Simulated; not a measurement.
TaRu: the effect of functional

The system is TaRu.

```
CELL_PARAMETERS angstrom
1.63177 -2.30997 0.00000
1.63177 2.30997 0.00000
0.00000 0.00000 4.10617
ATOMIC_POSITIONS crystal
Ta 0.50000 0.50000 0.50000
Ru 0.00000 0.00000 0.00000
```

The cell comes from a database or a generator and needn't be the stable form of this composition.

The cell isn't the ideal one: volume scaled by 0.96.

Alike in all runs:

```yaml
Program: an electronic-structure code
Task: single point
Potentials_or_basis: all-electron LAPW, scalar-relativistic
Basis_error_allowed: 0.001 eV/atom
k_mesh: 10 × 10 × 7
Occupations: fermi-dirac, width 0.05 eV
Spin: no spin polarisation
```

```csv
functional,cutoff,pressure (GPa)
LDA,305 eV (chosen from the basis error),-4.3
PBEsol,306 eV (chosen from the basis error),1.3
r2SCAN,306 eV (chosen from the basis error),?
```

What does the run with functional r2SCAN give?

Pressure 5.4 GPa.

Timing: 3 timed runs behind this (inputs of 2 atoms) took 58 to 76 s of wall time each, on one thread of Intel Xeon Platinum 8259CL (Skylake/Cascade Lake). The hosts were shared, so the times are rough. The program was a development build.
